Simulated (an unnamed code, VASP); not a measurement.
Given: the input of a run of the unnamed code on Cu.

File input.yaml:

```yaml
crystal:
  lattice:
    - [0.0, 1.8075, 1.8075]
    - [1.8075, 0.0, 1.8075]
    - [1.8075, 1.8075, 0.0]
  atoms:
    - { symbol: Cu, position: [0.0, 0.0, 0.0] }
hamiltonian:
  xc: lda
  pseudopotentials: { kind: paw }
kpoints:
  mp_grid: { grid: [13, 13, 13] }
scf:
  occupations: { method: gaussian, width: 0.02 }
output:
  forces: true
  stress: true
  eigenvalues: true
```

Potentials or basis: unnamed-code PAW.

Launch:

```sh
$ dft run input.yaml --threads 2 --pin off --max-ram 5632MiB --backend cpu --events-out ev --progress --plain --runs-dir out
```

**Question.** Translate it to VASP 6.6.1. Potentials there: VASP PAW LDA potentials, release 64 (Cu_GW).

**Answer.** As run (the cutoff follows the program's own potentials):

Contents of INCAR:

```
SYSTEM = Cu
PREC = Accurate
ENCUT = 550
EDIFF = 1E-7
ISMEAR = 0
SIGMA = 0.02
LREAL = .FALSE.
LASPH = .TRUE.
NELM = 80
ALGO = Normal
ISIF = 2
LWAVE = .FALSE.
LCHARG = .TRUE.
LELF = .TRUE.
LVHAR = .TRUE.
NBANDS = 12
```

File KPOINTS:

```
regular mesh
0
G
  13 13 13
  0 0 0
```

The input POSCAR:

```
Cu
1.0
    0.0000000000      1.8075000000      1.8075000000
    1.8075000000      0.0000000000      1.8075000000
    1.8075000000      1.8075000000      0.0000000000
Cu
1
Direct
    0.0000000000      0.0000000000      0.0000000000
```

Potentials or basis: VASP PAW LDA potentials, release 64 (Cu_GW).

Run with:

```bash
$ cat potpaw_LDA.64/Cu_GW/POTCAR > POTCAR
$ mpirun -np 1 vasp_std > vasp.out
```

Both were run:

|  | VASP | unnamed code | unnamed code less VASP |
| --- | --- | --- | --- |
| gap on the k mesh at the Fermi level (eV) | none | none | - |
| pressure (GPa) | -13.7 | -12.6 | +1.03 |

A gap of «none» marks a metal or a gap that the smearing closes. The two sets of potentials don't hold the same shells in valence.

Caveats: the PAW data sets come from PBE, with cores solved anew for the run's functional, which leaves a small shift of forces and pressure (unnamed code).

How long it took:

- unnamed code: 0.68 s of wall time on 2 threads of an Arm Neoverse V1, started by `dft run input.yaml --threads 2 --pin off --max-ram 5632MiB --backend cpu --events-out ev --progress --plain --runs-dir out`.

Each run was timed once on a shared host, so it is rough. A run may also have computed things that aren't shown. The unnamed code was a development build.
